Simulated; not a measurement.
**Zn2SeS (R3m): how far a G0W0 gap depends on its settings**

How well converged is a G0W0 gap of Zn2SeS (database structure)?

Code: the unnamed code. G0W0, plane waves. The values are computed, spin-unpolarised, and not measurements.

## (1) The cell

The cell was relaxed beforehand with r2SCAN.

It is trigonal, R3m (No. 160); a = 3.908 Å, c = 19.162 Å in the conventional setting, 21.12 Å³ an atom. Zn has 1 S at 2.33 Å and 3 Se at 2.42 Å; Zn has 3 S at 2.37 Å and 1 Se at 2.45 Å; Se has 4 Zn at 2.42–2.45 Å; S has 4 Zn at 2.33–2.37 Å.

Coordinates:

```xyz
4
Lattice="1.9539 1.1281 6.3873 -1.9539 1.1281 6.3873 0.0000 -2.2562 6.3873" Properties=species:S:1:pos:R:3 pbc="T T T"
Zn    0.0000    0.0000    0.0723
Zn    0.0000    0.0000    9.5118
Se    0.0000    0.0000   11.9654
S     0.0000    0.0000    2.4027
```

## (2) 137 empty bands, 80 eV

Contents of input.yaml:

```yaml
crystal:
  lattice:
    - [1.9539220139, 1.1280974007, 6.3872668826]
    - [-1.9539220139, 1.1280974007, 6.3872668826]
    - [0.0, -2.2561948014, 6.3872668826]
  atoms:
    - { symbol: Zn, position: [0.0037738626, 0.0037738626, 0.0037738626] }
    - { symbol: Zn, position: [0.4963944496, 0.4963944496, 0.4963944496] }
    - { symbol: Se, position: [0.624441102, 0.624441102, 0.624441102] }
    - { symbol: S, position: [0.1253895859, 0.1253895859, 0.1253895859] }
kpoints:
  mp_grid: { grid: [4, 4, 4] }
hamiltonian:
  xc: r2scan
scf:
  occupations: { method: fixed }
gw:
  n_empty_bands: 137
  ecut_chi: 80
  qp_bands: [v2, c2]
  qp_kpoints: band_edges
  screening: { model: contour_deformation }
```

Command:

```console
$ dft run input.yaml --threads 2 --pin off --max-ram 3686MiB --backend cpu --events-out ev --progress --plain --runs-dir out
```

Log, cut to the lines that bear on the results:

```text
Warning: RAYON_NUM_THREADS=2 ignored (pool sized by the plan → 2); use --threads N
[...]
Pseudopotentials: kind: paw
Pseudopotential: Zn, paw, valence charge 12, recommended cutoff 500 eV (meta_gga), Zn.paw
Pseudopotential: Se, paw, valence charge 16, recommended cutoff 500 eV (meta_gga), Se.paw
Pseudopotential: S, paw, valence charge 6, recommended cutoff 500 eV (meta_gga), S.paw
Functional definition: r2SCAN
[...]
Crystal: 4 atoms, lattice volume = 84.473 Å³
Basis set: ecut = 500 eV, 2135 PW (Γ), exchange–correlation on 200×200×200 points (64 copies of the dense FFT grid, shifted against one another)
Bands: 28, of which v1, the nominal top of the filled ones, is band 23 counted from 1 (22 counted from 0)
[...]
     7    25      9.7771    -8.8268    -3.8698   -13.2311  0.8066    10.3151    10.3116  root
    11    22      4.3186   -20.4476     2.8040   -17.1008  0.7689     3.7711     3.7759  root
    11    23      4.6141   -20.0459     2.5474   -16.9729  0.7768     4.0843     4.0885  root
    11    24     10.4768    -8.0676    -3.7497   -12.2292  0.8071    10.8907    10.8887  root
    11    25     10.6038    -7.9689    -3.7619   -12.1205  0.8072    10.9953    10.9934  root
    12    22      6.0317   -21.4777     2.3858   -18.6345  0.7858     5.5715     5.5743  root
    12    23      6.0317   -21.4777     2.3858   -18.6345  0.7858     5.5715     5.5743  root
    12    24      9.4599    -8.3568    -3.9793   -12.8585  0.8012     9.9858     9.9823  root
    12    25     10.0354    -8.8016    -3.9304   -13.2685  0.8051    10.5756    10.5719  root
```

It took 55 s on 2 threads of Intel Xeon 6975P-C (Granite Rapids), shared host; peak memory 0.94 GiB.

On its 4×4×4 mesh the gap goes from 2.03 eV (r2SCAN) to 2.89 eV, a shift of +0.86 eV, with 137 empty bands and a screening cutoff of 80 eV. The renormalisation factors Z of the two edge bands lie between 0.78 and 0.81.

## (3) 317 empty bands, 140 eV

input.yaml: that of step 2 with these lines changed.

```diff
@@ -17,4 +17,4 @@
 gw:
-  n_empty_bands: 137
-  ecut_chi: 80
+  n_empty_bands: 317
+  ecut_chi: 140
   qp_bands: [v2, c2]
```

Command:

```console
$ dft run input.yaml --threads 2 --pin off --max-ram 3686MiB --backend cpu --events-out ev --progress --plain --runs-dir out
```

Log, cut to the lines that bear on the results:

```text
Warning: RAYON_NUM_THREADS=2 ignored (pool sized by the plan → 2); use --threads N
[...]
Pseudopotentials: kind: paw
Pseudopotential: Zn, paw, valence charge 12, recommended cutoff 500 eV (meta_gga), Zn.paw
Pseudopotential: Se, paw, valence charge 16, recommended cutoff 500 eV (meta_gga), Se.paw
Pseudopotential: S, paw, valence charge 6, recommended cutoff 500 eV (meta_gga), S.paw
Functional definition: r2SCAN
[...]
Crystal: 4 atoms, lattice volume = 84.473 Å³
[...]
    11    24     10.4768    -8.0676    -3.9188   -12.2292  0.8069    10.7202    10.7195  root
    11    25     10.6038    -7.9689    -3.9254   -12.1205  0.8069    10.8305    10.8299  root
    12    22      6.0317   -21.4777     2.1729   -18.6345  0.7842     5.3552     5.3613  root
    12    23      6.0317   -21.4777     2.1729   -18.6345  0.7842     5.3552     5.3613  root
    12    24      9.4599    -8.3568    -4.2188   -12.8585  0.8006     9.7438     9.7429  root
    12    25     10.0354    -8.8016    -4.1798   -13.2685  0.8051    10.3235    10.3225  root
```

Wall time 3.2 min (2 threads of Intel Xeon 6975P-C (Granite Rapids), shared host); peak memory 1.4 GiB.

With 317 empty bands and 140 eV for the screening, the 4×4×4 mesh shows 2.03 eV for r2SCAN and 2.85 eV for the quasiparticles (+0.82 eV). The renormalisation factors Z of the two edge bands lie between 0.78 and 0.81.

## (4) 583 empty bands, 210 eV

input.yaml: that of step 3 with these lines changed.

```diff
@@ -17,4 +17,4 @@
 gw:
-  n_empty_bands: 317
-  ecut_chi: 140
+  n_empty_bands: 583
+  ecut_chi: 210
   qp_bands: [v2, c2]
```

Command:

```console
$ dft run input.yaml --threads 2 --pin off --max-ram 3686MiB --backend cpu --events-out ev --progress --plain --runs-dir out
```

Log, cut to the lines that bear on the results:

```text
Warning: RAYON_NUM_THREADS=2 ignored (pool sized by the plan → 2); use --threads N
[...]
Pseudopotentials: kind: paw
Pseudopotential: Zn, paw, valence charge 12, recommended cutoff 500 eV (meta_gga), Zn.paw
Pseudopotential: Se, paw, valence charge 16, recommended cutoff 500 eV (meta_gga), Se.paw
Pseudopotential: S, paw, valence charge 6, recommended cutoff 500 eV (meta_gga), S.paw
Functional definition: r2SCAN
[...]
Crystal: 4 atoms, lattice volume = 84.473 Å³
[...]
    11    24     10.4768    -8.0676    -3.9986   -12.2292  0.8068    10.6400    10.6396  root
    11    25     10.6038    -7.9689    -4.0015   -12.1205  0.8068    10.7540    10.7537  root
    12    22      6.0317   -21.4777     2.0539   -18.6345  0.7839     5.2336     5.2423  root
    12    23      6.0317   -21.4777     2.0539   -18.6345  0.7839     5.2336     5.2423  root
    12    24      9.4599    -8.3568    -4.3255   -12.8585  0.8005     9.6365     9.6361  root
    12    25     10.0354    -8.8016    -4.2958   -13.2685  0.8050    10.2068    10.2065  root
```

Wall time 13 min (2 threads of Intel Xeon 6975P-C (Granite Rapids), shared host); peak memory 2.3 GiB.

With 583 empty bands and 210 eV for the screening, the 4×4×4 mesh shows 2.03 eV for r2SCAN and 2.86 eV for the quasiparticles (+0.83 eV). The renormalisation factors Z of the two edge bands lie between 0.78 and 0.81.

## (5) Starting from HSE06

input.yaml: that of step 4 with these lines changed.

```diff
@@ -13,3 +13,3 @@
 hamiltonian:
-  xc: r2scan
+  xc: hse06
 scf:
@@ -17,4 +17,4 @@
 gw:
-  n_empty_bands: 583
-  ecut_chi: 210
+  n_empty_bands: 317
+  ecut_chi: 140
   qp_bands: [v2, c2]
```

Command:

```console
$ dft run input.yaml --threads 2 --pin off --max-ram 3686MiB --backend cpu --events-out ev --progress --plain --runs-dir out
```

Log:

```text
Warning: RAYON_NUM_THREADS=2 ignored (pool sized by the plan → 2); use --threads N
Engine: dft, x86_64-unknown-linux-gnu
Pseudopotentials: kind: paw
Pseudopotential: Zn, paw, valence charge 12, recommended cutoff 420 eV (normal), Zn.paw
Pseudopotential: Se, paw, valence charge 16, recommended cutoff 420 eV (normal), Se.paw
Pseudopotential: S, paw, valence charge 6, recommended cutoff 420 eV (normal), S.paw
Functional definition: HSE06
  parameter a = 0.25
  parameter omega = 0.11/bohr
  exchange = pbe_x - a*pbe_x_sr(omega) + a*exact_x_sr(omega)
  correlation = pbe_c
davidson cushion auto → on  (no smearing: the cushion is to keep the highest requested band from converging to the state above it; pin scf.eigensolver.cushion to override)
Crystal: 4 atoms, lattice volume = 84.473 Å³
Basis set: ecut = 420 eV, 1701 PW (Γ)
Bands: 28, of which v1, the nominal top of the filled ones, is band 23 counted from 1 (22 counted from 0)
Symmetry: 6 space group operations
Space group: R3m (ITA 160), of the structure as read, at distance tolerance 4.4e-5 Å
k-points: 13 of 64 (time reversal used)
Non-local potential: Zn, projectors of the file, l = 0: 2, l = 1: 2, l = 2: 3, l = 3: 1
Non-local potential: Se, projectors of the file, l = 0: 2, l = 1: 2, l = 2: 3, l = 3: 1
Non-local potential: S, projectors of the file, l = 0: 2, l = 1: 2, l = 2: 2
PAW form: soft (Blöchl's): semilocal exchange-correlation on the pseudo side does not see the compensation charge
PAW frozen core: Zn, regenerated for the run's functional, and the local potential with it (the file was generated under x = pbe(κ = 0.804, μ = 0.2195149727645171), c = pbe(β = 0.06672455060314922))
PAW frozen core: Se, regenerated for the run's functional, and the local potential with it (the file was generated under x = pbe(κ = 0.804, μ = 0.2195149727645171), c = pbe(β = 0.06672455060314922))
PAW frozen core: S, regenerated for the run's functional, and the local potential with it (the file was generated under x = pbe(κ = 0.804, μ = 0.2195149727645171), c = pbe(β = 0.06672455060314922))
PAW one-centre angular grid: Zn, 590 points (default); XC on 64 Gauss nodes
PAW one-centre angular grid: Se, 590 points (default); XC on 64 Gauss nodes
PAW one-centre angular grid: S, 110 points (default); XC on 64 Gauss nodes
Initial density: superposition of atomic densities (neutral atoms: chi_scale 0, normalization atom), corrected by the library's trained network
Initial wavefunctions: pseudopotential atomic-orbital guess
Functional: x = pbe(κ = 0.804, μ = 0.2195149727645171), c = pbe(β = 0.06672455060314922), warm-up for x = pbe(κ = 0.804, μ = 0.2195149727645171) + 0.25 (exact − pbe) at short range (hse, ω = 0.20786987370883472 Å⁻¹), c = pbe(β = 0.06672455060314922); HSE06 as pw.x's `hse` composes it (authors' and Libxc's form: `xc: wpbeh`)
SCF iter   1: F=—  HF=-13012.144994 eV  |F-HF|=—  |Δ(HF+E_count)|=         —  Δρ=1.76e-3  dr2=1.98e-3  ethr=1.77e-3  ⟨swp⟩=9.7  Hψ=1763  notcnv=0
preconditioner: auto → none  [insulator: Δε(μ)=1.489 eV  Ē_g=10.971 eV  n_scr=22 (ndim 8)  ℏωp=24.2 eV  f_vac=0.071]
SCF iter   2: F=—  HF=-13012.145198 eV  |F-HF|=—  |Δ(HF+E_count)|=   2.04e-4  Δρ=1.26e-3  dr2=9.51e-4  ethr=4.31e-6  ⟨swp⟩=5.1  Hψ=1461  notcnv=0  defer=1
iter 3 solved again at ethr=5.81e-8 eV; its pass at ethr=2.07e-6 eV (dr2=2.67e-5 eV) is discarded
SCF iter   3: F=-13012.144854 eV  HF=-13012.144812 eV  |F-HF|=4.26e-5  |Δ(HF+E_count)|=   3.86e-4  Δρ=2.47e-4  dr2=2.68e-5  ethr=5.81e-8  ⟨swp⟩=2.5  Hψ=1921  notcnv=0
SCF 1 stopped early in 3 iterations: F = -13012.144854 eV  dr2 = 2.68e-5
Initial density: handed on by an earlier stage of this run
Initial wavefunctions: those handed on with the density
Functional: x = pbe(κ = 0.804, μ = 0.2195149727645171) + 0.25 (exact − pbe) at short range (hse, ω = 0.20786987370883472 Å⁻¹), c = pbe(β = 0.06672455060314922); HSE06 as pw.x's `hse` composes it (authors' and Libxc's form: `xc: wpbeh`)
Exchange kernel: α = 0.2500, screened, ω = 0.2079 Å⁻¹, Wigner–Seitz truncation, v(0) = 1033.8870 eV·Å³, q-mesh 4×4×4, nearest image of the exchange supercell L = 15.63 Å, pair-density grid 24×24×45, without the augmentation charges, whose exchange is taken in its separable form by FFT convolution over the k-point mesh (the finest that the files' search goes to), smooth part of the exact exchange by density-matrix convolution
Frozen-core exchange: fock
SCF iter   1: F=—  HF=-13014.532711 eV  |F-HF|=—  |Δ(HF+E_count)|=         —  Δρ=2.10e-2  dr2=1.92e-1  ethr=5.84e-7  ⟨swp⟩=8.2  Hψ=2262  notcnv=0
preconditioner: auto → none  [insulator: Δε(μ)=2.610 eV  Ē_g=13.488 eV  n_scr=22 (ndim 8)  ℏωp=24.2 eV  f_vac=0.071]
SCF iter   2: F=—  HF=-13014.475015 eV  |F-HF|=—  |Δ(HF+E_count)|=   5.77e-2  Δρ=3.12e-3  dr2=1.19e-2  ethr=5.84e-7  ⟨swp⟩=5.2  Hψ=1791  notcnv=0
SCF iter   3: F=—  HF=-13014.482920 eV  |F-HF|=—  |Δ(HF+E_count)|=   7.90e-3  Δρ=4.51e-3  dr2=8.15e-3  ethr=5.84e-7  ⟨swp⟩=5.0  Hψ=1582  notcnv=0
SCF iter   4: F=—  HF=-13014.482153 eV  |F-HF|=—  |Δ(HF+E_count)|=   7.67e-4  Δρ=1.87e-3  dr2=1.36e-3  ethr=5.84e-7  ⟨swp⟩=4.0  Hψ=1301  notcnv=0
SCF iter   5: F=—  HF=-13014.484250 eV  |F-HF|=—  |Δ(HF+E_count)|=   2.10e-3  Δρ=9.59e-4  dr2=3.92e-4  ethr=5.84e-7  ⟨swp⟩=4.0  Hψ=1219  notcnv=0
SCF iter   6: F=-13014.484045 eV  HF=-13014.484053 eV  |F-HF|=7.46e-6  |Δ(HF+E_count)|=   1.97e-4  Δρ=7.34e-5  dr2=8.40e-6  ethr=5.84e-7  ⟨swp⟩=4.0  Hψ=1165  notcnv=0
SCF 2 stopped early in 6 iterations: F = -13014.484045 eV  dr2 = 8.40e-6
hybrid outer 1: dexx = +2.333e-2 eV, tail = 1.28e-4 eV
Exchange kernel: α = 0.2500, screened, ω = 0.2079 Å⁻¹, Wigner–Seitz truncation, v(0) = 1033.8870 eV·Å³, q-mesh 4×4×4, nearest image of the exchange supercell L = 15.63 Å, pair-density grid 24×24×45, without the augmentation charges, whose exchange is taken in its separable form by FFT convolution over the k-point mesh (the finest that the files' search goes to), smooth part of the exact exchange by density-matrix convolution
Frozen-core exchange: fock
SCF iter   1: F=—  HF=-13014.483119 eV  |F-HF|=—  |Δ(HF+E_count)|=         —  Δρ=9.53e-5  dr2=6.87e-6  ethr=1.39e-6  ⟨swp⟩=2.8  Hψ=822  notcnv=0
preconditioner: auto → none  [insulator: Δε(μ)=2.630 eV  Ē_g=13.213 eV  n_scr=22 (ndim 8)  ℏωp=24.2 eV  f_vac=0.074]
SCF iter   2: F=—  HF=-13014.483121 eV  |F-HF|=—  |Δ(HF+E_count)|=   1.85e-6  Δρ=3.93e-5  dr2=1.13e-6  ethr=1.07e-8  ⟨swp⟩=4.0  Hψ=1444  notcnv=0
SCF iter   3: F=—  HF=-13014.483122 eV  |F-HF|=—  |Δ(HF+E_count)|=   1.56e-6  Δρ=2.91e-5  dr2=5.10e-7  ethr=1.77e-9  ⟨swp⟩=4.2  Hψ=1225  notcnv=0
SCF iter   4: F=-13014.483122 eV  HF=-13014.483122 eV  |F-HF|=1.08e-8  |Δ(HF+E_count)|=   1.25e-7  Δρ=1.27e-5  dr2=6.39e-8  ethr=9.52e-10  ⟨swp⟩=3.2  Hψ=935  notcnv=0
SCF 3 converged in 4 iterations: F = -13014.483122 eV  dr2 = 6.39e-8
hybrid outer 2: dexx = +2.259e-6 eV, tail = 2.04e-7 eV, Δε = 5.42e-3 eV (about 3.07e-4 eV left of the loop's levels)
NSCF: frozen V_eff on 13 k-points
Exchange-term sweep: 0 of 13 (spin, k) points
Exchange-term sweep: 1 of 13 (spin, k) points
Exchange-term sweep: 2 of 13 (spin, k) points
Exchange-term sweep: 3 of 13 (spin, k) points
Exchange-term sweep: 4 of 13 (spin, k) points
Exchange-term sweep: 5 of 13 (spin, k) points
Exchange-term sweep: 6 of 13 (spin, k) points
Exchange-term sweep: 7 of 13 (spin, k) points
Exchange-term sweep: 8 of 13 (spin, k) points
Exchange-term sweep: 9 of 13 (spin, k) points
Exchange-term sweep: 10 of 13 (spin, k) points
Exchange-term sweep: 11 of 13 (spin, k) points
Exchange-term sweep: 12 of 13 (spin, k) points
Exchange-term sweep: 13 of 13 (spin, k) points
G₀W₀ screening: q 1/13
G₀W₀ screening: q 2/13 (q-point 5)
G₀W₀ screening: q 3/13 (q-point 2)
G₀W₀ screening: q 4/13
G₀W₀ screening: q 5/13 (q-point 6)
G₀W₀ screening: q 6/13 (q-point 9)
G₀W₀ screening: q 7/13 (q-point 10)
G₀W₀ screening: q 8/13 (q-point 11)
G₀W₀ screening: q 9/13 (q-point 12)
G₀W₀ screening: q 10/13 (q-point 3)
G₀W₀ screening: q 11/13 (q-point 7)
G₀W₀ screening: q 12/13 (q-point 8)
G₀W₀ screening: q 13/13
G₀W₀ self-energy: k 1/6
G₀W₀ self-energy: k 2/6
G₀W₀ self-energy: k 3/6
G₀W₀ self-energy: k 4/6
G₀W₀ self-energy: k 5/6
G₀W₀ self-energy: k 6/6
NSCF: frozen V_eff on 1 k-points
NSCF: frozen V_eff on 1 k-points
NSCF: frozen V_eff on 1 k-points
hybrid SCF converged: 2 outer / 10 inner (+3 warm-up), last move |dexx| = 2.26e-6 eV, tail = 2.04e-7 eV
Stability not checked: this state was not tested for a lower state beside it, because the functional holds exact exchange (a hybrid, or Hartree-Fock), whose exchange loop this test does not read (fock_operator; see scf.lower_state_search)
Free energy (F): -13014.483122 eV
Frozen-core exchange: fock
Harris-Foulkes:  -13014.483122 eV  (|F-HF|=1.08e-8)
Internal energy: -13014.483122 eV  (E = F + TS)
E sigma→0 (E₀):  -13014.483122 eV
Fermi energy:    5.898491 eV
--- Per-component energies (eV) ---
  E_band       = -479.941253
  E_kinetic    = 487.220487
  E_local      = -6673.654320  (includes V_loc(G=0)·N_el)
  E_nonlocal   = 669.520113
  E_hartree    = 3018.518052
  E_xc         = -379.130360
  E_vxc        = -232.008208  (∫ρ·V_xc dr)
  E_exx        = -163.424453  (= α·E_x^exact, valence–valence)
  E_paw        = -6108.870701  (= ΣΔE_a)
  E_vpaw       = -441.205686  (= ΣTr[D̂ρ^β])
  E_aug_tail   = -0.001282  (compensation charges beyond the density's cutoff)
  E_ewald      = -3864.777664
  E_core_change = 0.117005  (= ΣΔE_core)
  E_smearing   = -0.000000  (= −TS)
  E_closure    = -0.000000  (closes the sum)
  Σ components = -13014.483122   (vs F -13014.483122, Δ=1.82e-12)
--- Band table (eV; the first three rows and the last of 13) ---
  k-point 0: bands = ["-44.3640", "-44.3581", "-44.3581", "-44.3468", "-44.3468", "-8.6625", "-7.7127", "-2.4479", "-2.4479", "-2.4049", "-2.2566", "-2.2566", "-2.0675", "-2.0675", "-1.9429", "-1.9429", "-1.8030", "0.1015", "4.5998", "4.5998", "5.6753", "5.8985", "5.8985", "8.5291", "9.8960"]
  k-point 1: bands = ["-44.3639", "-44.3581", "-44.3580", "-44.3468", "-44.3466", "-8.2651", "-7.5334", "-2.3921", "-2.3725", "-2.3396", "-2.2337", "-2.1907", "-2.0888", "-2.0674", "-1.9831", "-1.9407", "-1.7286", "0.6694", "2.5861", "3.2009", "4.0743", "4.9300", "5.0741", "10.5146", "11.2263"]
  k-point 2: bands = ["-44.3639", "-44.3581", "-44.3580", "-44.3467", "-44.3465", "-7.7136", "-7.4371", "-2.3373", "-2.2944", "-2.2540", "-2.1469", "-2.1323", "-2.0735", "-2.0537", "-1.9202", "-1.8049", "-1.7755", "0.7045", "0.9351", "2.9437", "3.2807", "3.6359", "4.3919", "10.6504", "11.0197"]
  k-point 12: bands = ["-44.3640", "-44.3581", "-44.3581", "-44.3468", "-44.3468", "-8.3168", "-8.1335", "-2.4319", "-2.4319", "-2.3398", "-2.2524", "-2.2524", "-2.2259", "-2.0849", "-2.0849", "-1.9491", "-1.9491", "2.3785", "2.6840", "4.7545", "4.7545", "5.6625", "5.6625", "9.7775", "10.2987"]
  guard bands above this table: 3 of the run's 28 bands. The solve was not asked for them (output.publish_guard_bands: true or output.eigenvalues: true publishes all)
--- G₀W₀: contour deformation, 6 samples at zero and on the imaginary axis and 1 off it, 64 q-points, 317 empty bands' worth ---
  eigenvalues of the whole cell's RPA ε∞ on this k-mesh (on a slab, of 1 + 4πα/V) = 4.9410, 5.6191, 5.6191; static W/v taken at q = 0 is 0.178645
  bands read: the sum over 340 bands ends inside a degenerate multiplet in 2 slots, whose members it reads at an even weight; the widest, k=0: bands 340 to 341 (counted from 1) at 1/2 each
  gw.qp_kpoints: band_edges: 6 of 13 stored k-points solved, in 1 pass; an edge of the gap read off the rows below is read off those points alone
    valence top: of the k-points left out ik 10 came nearest to being solved in a further pass, in band 23 (counted from 1, as in the quasiparticle table): it holds the edge there only if its correction is more favourable than any solved in that band by at least 0.609 eV; those differ by 0.037 eV
    conduction bottom: of the k-points left out ik 9 came nearest to being solved in a further pass, in band 24 (counted from 1, as in the quasiparticle table): it holds the edge there only if its correction is more favourable than any solved in that band by at least 1.617 eV; those differ by 0.076 eV
    ik  band        ε_KS         Σx   Σc(E_QP)       V_xc       Z   E_QP_lin       E_QP  E_QP is
     0    22      5.8985   -21.1541     1.8901   -18.8211  0.8011     5.4537     5.4556  root
     0    23      5.8985   -21.1541     1.8901   -18.8211  0.8011     5.4537     5.4556  root
     0    24      8.5291    -8.7771    -3.8560   -12.7130  0.8236     8.6091     8.6090  root
     0    25      9.8960    -8.3143    -3.9985   -12.4676  0.8223    10.0509    10.0507  root
     3    22      5.1969   -20.7648     1.9615   -18.3848  0.7966     4.7767     4.7784  root
     3    23      5.3368   -20.5356     1.9597   -18.1222  0.7982     4.8810     4.8831  root
     3    24      9.9681    -8.3978    -3.9921   -12.5117  0.8195    10.0901    10.0899  root
     3    25     10.8615    -7.4579    -3.8966   -11.4396  0.8215    10.9466    10.9465  root
     6    22      4.8067   -20.1106     1.9907   -17.6810  0.7953     4.3658     4.3678  root
     6    23      4.8866   -20.0471     2.0301   -17.5545  0.7954     4.4219     4.4242  root
     6    24      9.7343    -7.4169    -3.7206   -11.1845  0.8253     9.7813     9.7812  root
     6    25      9.8466    -7.6298    -3.7233   -11.4278  0.8272     9.9214     9.9213  root
     7    22      5.7872   -20.8492     1.8834   -18.5123  0.8011     5.3316     5.3337  root
     7    23      5.7872   -20.8492     1.8834   -18.5123  0.8011     5.3316     5.3337  root
     7    24      9.3402    -8.9254    -3.9143   -12.9431  0.8176     9.4437     9.4436  root
     7    25     10.0472    -8.4593    -4.0111   -12.6226  0.8218    10.1996    10.1994  root
    11    22      3.8471   -19.4366     2.2601   -16.7384  0.7861     3.4066     3.4089  root
    11    23      4.1944   -19.0832     2.0302   -16.5728  0.7937     3.7116     3.7142  root
    11    24     10.7515    -7.5512    -3.8190   -11.4498  0.8228    10.8311    10.8311  root
    11    25     10.8814    -7.5052    -3.8323   -11.4047  0.8225    10.9486    10.9486  root
    12    22      5.6625   -20.4540     1.8689   -18.1166  0.8014     5.1918     5.1940  root
    12    23      5.6625   -20.4540     1.8689   -18.1166  0.8014     5.1918     5.1940  root
    12    24      9.7775    -8.0999    -4.1003   -12.3233  0.8167     9.9006     9.9004  root
    12    25     10.2987    -8.5105    -4.0617   -12.7207  0.8203    10.4473    10.4471  root
```

Run time: 4.4 min. Hardware: 2 threads of Intel Xeon 6975P-C (Granite Rapids), shared host; peak memory 1.7 GiB.

On its 4×4×4 mesh the gap goes from 2.63 eV (HSE06) to 3.15 eV, a shift of +0.52 eV, with 317 empty bands and a screening cutoff of 140 eV. The renormalisation factors Z of the two edge bands lie between 0.79 and 0.83.

[end of part 1 of 3]
